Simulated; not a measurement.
## Where the states of MgCd lie

```cif
data_structure
_symmetry_space_group_name_H-M 'Pmma'
_symmetry_Int_Tables_number 51
_cell_length_a 5.0051
_cell_length_b 3.2271
_cell_length_c 5.2770
_cell_angle_alpha 90.000
_cell_angle_beta 90.000
_cell_angle_gamma 90.000
_cell_volume 85.23
loop_
_atom_site_label
_atom_site_type_symbol
_atom_site_symmetry_multiplicity
_atom_site_Wyckoff_symbol
_atom_site_fract_x
_atom_site_fract_y
_atom_site_fract_z
_atom_site_occupancy
Mg1 Mg 2 f 0.25000 0.50000 0.68200 1
Cd1 Cd 2 e 0.25000 0.00000 0.17700 1
```

The runs use the primitive cell with vectors (5.005, 0.000, 0.000), (0.000, 3.227, 0.000), (0.000, 0.000, 5.277) Å, to which the k mesh refers.

The cell is COD entry 2310317, as deposited and not checked against the literature; nothing was relaxed.

The calculation used DFT, PBE, all-electron LAPW, scalar-relativistic.

The runs use a Γ-centred 7×11×7 k mesh, Fermi–Dirac smearing of 0.05 eV, basis error target 0.5 meV/atom, no spin polarisation.

States per eV and cell, averaged over 0.6 eV, from -9.4 to 2.4 eV, with energies (bin centres) from the Fermi level; empty bins are left out. The partial columns, the largest 3 alone, are projections on Löwdin-orthogonalised atomic shells (those that the program's projection atoms carry: the occupied ones and, for some elements, an empty d or f shell; other empty shells have no column), summed over atoms of an element. Weights on diffuse s and p shells depend on that basis and aren't pure angular character.

```tsv
E (eV)	total	Cd 4d	Cd 5s	Mg 3s
-9.2	22.21	21.93	0.11	0.13
-8.6	11.13	11.06	0.03	0.01
-8.0	0.23	0.00	0.12	0.10
-7.4	0.48	0.01	0.26	0.20
-6.8	0.65	0.02	0.37	0.25
-6.2	0.65	0.02	0.37	0.25
-5.6	0.84	0.03	0.48	0.31
-5.0	0.99	0.03	0.61	0.30
-4.4	0.96	0.02	0.55	0.31
-3.8	1.01	0.02	0.51	0.36
-3.2	1.22	0.02	0.50	0.47
-2.6	1.14	0.02	0.36	0.44
-2.0	1.39	0.02	0.31	0.44
-1.4	1.61	0.02	0.29	0.39
-0.8	1.41	0.01	0.23	0.28
-0.2	1.03	0.01	0.17	0.20
0.4	1.23	0.01	0.20	0.25
1.0	1.85	0.01	0.23	0.35
1.6	1.77	0.01	0.18	0.36
2.2	1.62	0.01	0.13	0.25
```

Q: Where is the centre of the filled Cd 4d states between -14 eV and the top of the filled states?

A: -8.97 eV from the Fermi level.

The run behind this (4 atoms in its input) took 99 s of wall time on one thread of Arm Neoverse V1, with a peak memory of 0.75 GiB. Command: `dft run input.yaml --threads 1 --pin off --max-ram 4096MiB --backend cpu --events-out ev --progress --plain --runs-dir out`. The host was shared, so the time is rough. The program was a development build.
